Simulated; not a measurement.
Runs of the program on CuO (Tenorite). It takes space group Cc (No. 9, monoclinic). Conventional cell: a = 4.689 Å, b = 3.427 Å, c = 5.132 Å, α = 90.00°, β = 99.65°, γ = 90.00°. Around Cu (site symmetry 1) lie 4 O at 1.91 to 2.02 Å. O (site symmetry 1) has 4 Cu at 1.91 to 2.02 Å as nearest neighbours.

| task | level | U | cell | cutoff (eV) | hubbard projectors | double counting | points for each segment of the path | gap on the mesh (eV) | pressure (GPa) | relaxed volume (Å³/atom) | largest force (eV/Å) |
| --- | --- | --- | --- | --- | --- | --- | --- | --- | --- | --- | --- |
| relaxation of cell and atoms | LDA+U | Cu d U = 4.5 eV | relaxed | 420 | ortho-atomic (the default) | fll (the default) | - | none | 0.0 | (c) | - |
| band structure | PBEsol+U | Cu d U = 3 eV | as given | 420 | ortho-atomic (the default) | fll (the default) | 14 | none | -1.4 | - | 0.76 |
| band structure | PBEsol+U | Cu d U = 4 eV | as given | 420 | ortho-atomic (the default) | fll (the default) | 14 | none | (a) | - | 0.78 |
| band structure | PBEsol+U | Cu d U = 1 eV | as given | 420 | ortho-atomic (the default) | fll (the default) | 14 | none | -2.3 | - | 0.76 |
| band structure | PBEsol+U | Cu d U = 6 eV | as given | 420 | ortho-atomic (the default) | fll (the default) | 14 | none | 0.4 | - | 0.80 |
| band structure | PBEsol+U | Cu d U = 8 eV | as given | 420 | ortho-atomic (the default) | fll (the default) | 14 | none | (b) | - | 0.83 |
| relaxation of cell and atoms | PBEsol | - | relaxed | 420 | - | - | - | none | 0.0 | 10.67 | - |
| relaxation of cell and atoms | r2SCAN+D3(BJ) | - | relaxed | 500 | - | - | - | none | 0.0 | 10.60 | - |

Alike in all rows: potentials or basis built-in PAW; no spin polarisation; k mesh 10 × 10 × 5; smearing fermi-dirac 0.05 eV.

Problem. Fill in the values left out.

Solution. (a) -0.8; (b) 1.8; (c) 10.40.

Caveats: the run has no spin polarisation; the PAW data sets come from PBE, with cores solved anew for the run's functional, which leaves a small shift of forces and pressure; U without spin polarisation on a metal has little footing (some runs); the plane-wave basis is chosen anew once the cell has moved, so the energies of steps on either side of that aren't comparable (some runs); semilocal functionals often make such compounds metallic where correlation or magnetic order opens a gap, which also shifts bond lengths (some runs); pairwise dispersion overbinds metals, which lowers pressure and volume (some runs).

A k mesh can miss the band edges.

A gap of «none» marks a metal or a gap under the smearing width.

Not every run made on this cell is shown here.

Wall time of the runs with 4 atoms in the input: PBEsol+U band structure (5 runs), 18 to 20 s each; PBEsol cell relaxation, 3.7 min; LDA+U cell relaxation, 5.3 min; r2SCAN+D3(BJ) cell relaxation, 6.5 min. They ran on 2 threads of Arm Neoverse V1 or Intel Xeon Platinum 8259CL (Skylake/Cascade Lake). Launch command: `dft run input.yaml --threads 2 --pin off --max-ram 5632MiB --backend cpu --events-out ev --progress --plain --runs-dir out`. Each time covers all that its run computed. The hosts were shared, so the times are rough. The program was a development build.
